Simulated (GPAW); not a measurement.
TiO:

```xyz
6
Lattice="4.0867 0.0000 0.0000 0.0000 4.0867 0.0000 0.0000 0.0000 4.0867" Properties=species:S:1:pos:R:3 pbc="T T T"
Ti    2.0433    0.0000    2.0433
Ti    0.0000    2.0433    2.0433
Ti    2.0433    2.0433    0.0000
O     0.0000    0.0000    2.0433
O     2.0433    0.0000    0.0000
O     0.0000    2.0433    0.0000
```

The cell comes from a database or a generator and needn't be the stable form of this composition.

| Quantity | Value |
| --- | --- |
| Program | GPAW 26.7.0 |
| Task | relaxation of cell and atoms |
| Functional | PBEsol |
| Dispersion | D3 |
| Potentials or basis | PAW data sets generated in the run's folder for this functional |
| Cutoff | 800 eV |
| Basis | pw |
| k mesh | 6 × 6 × 6 |
| Occupations | fermi-dirac, width 0.05 eV |
| Spin | no spin polarisation |

At the start: pressure -10.1 GPa; volume 11.38 Å³/atom.

Task: Where does the relaxation end?

Result: Over 4 steps the energy falls by 16.4 meV/atom and the volume is 10.84 Å³/atom (-4.7 %); space group Pm-3m (No. 221, to 0.05 Å).

The path:
| step | energy change (eV) | largest force (eV/Å) | pressure (GPa) | volume (Å³) |
| --- | --- | --- | --- | --- |
| 1 | 0.0000 | 0.0000 | -10.14 | 68.25 |
| 2 | -0.0203 | 0.0000 | -9.15 | 67.90 |
| 3 | -0.0980 | 0.0000 | 0.57 | 64.88 |
| 4 | -0.0986 | 0.0000 | -0.03 | 65.05 |

Final structure:
```yaml
crystal:
  lattice:
    - [4.02177, 0.00000, 0.00000]
    - [0.00000, 4.02177, 0.00000]
    - [0.00000, 0.00000, 4.02177]
  atoms:
    - { symbol: Ti, position: [0.50000, 0.00000, 0.50000] }
    - { symbol: Ti, position: [0.00000, 0.50000, 0.50000] }
    - { symbol: Ti, position: [0.50000, 0.50000, 0.00000] }
    - { symbol: O, position: [0.00000, 0.00000, 0.50000] }
    - { symbol: O, position: [0.50000, 0.00000, 0.00000] }
    - { symbol: O, position: [0.00000, 0.50000, 0.00000] }
```

Caveat: the real-space grid changes only in steps as the cell moves; pairwise dispersion overbinds metals, which lowers pressure and volume.

Time and hardware: the PBEsol+D3 cell relaxation behind this (6 atoms in its input) took 3.2 min of wall time on one thread of Arm Neoverse V2. The host was shared with other jobs, which can slow a run.
